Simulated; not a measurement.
**ScGa3 under changes of volume**

One of the cells (17.167 Å³/atom); the others are scaled copies at fixed shape and fractional positions:

```
Ga Sc
1.0
     4.09500    0.00000    0.00000
     0.00000    4.09500    0.00000
     0.00000    0.00000    4.09500
Ga Sc
3 1
Direct
  0.50000 0.50000 0.00000
  0.50000 0.00000 0.50000
  0.00000 0.50000 0.50000
  0.00000 0.00000 0.00000
```

| Item | Value |
| --- | --- |
| Program | unnamed code |
| Functional | PBEsol |
| Potentials or basis | all-electron LAPW, scalar-relativistic |
| Cutoff | 214 eV (chosen from the basis error) |
| Basis error allowed | 0.001 eV/atom |
| k mesh | 7 × 7 × 7 |
| Occupations | fermi-dirac, width 0.05 eV |
| Spin | no spin polarisation |

```csv
volume (Å³/atom),energy over the lowest point (meV/atom),pressure (GPa)
16.137,?,?
16.481,0.00,0.3
16.824,1.31,-1.2
17.167,5.64,-2.6
17.511,12.55,-3.8
17.854,21.74,-4.9
18.197,33.07,-5.9
```

What does the run at 16.137 Å³/atom give?

Energy over the lowest point 2.32 meV/atom; pressure 2.2 GPa.

Worked out: A Birch-Murnaghan fit of order 3 (a polynomial in V^(-2/3)) to the other rows has its minimum at 16.51 Å³/atom with B0 = V·E''(V) = 73 GPa and B' = 4.6. It gives 1.96 meV/atom at 16.137 Å³/atom, against the run's 2.32, and -dE/dV = 1.8 GPa, against 2.2.

Energies are extrapolated to zero smearing.

Time and hardware: 7 timed runs behind this (PBEsol single point; inputs of 4 atoms) took 6 to 6.8 s of wall time each (median 6.3 s), on 2 threads of AMD EPYC 7R43 (Zen 3). Launch command: `dft run input.yaml --threads 2 --pin off --max-ram 8192MiB --backend cpu --events-out ev --progress --plain --runs-dir out`. The hosts were shared, and the program was a development build.
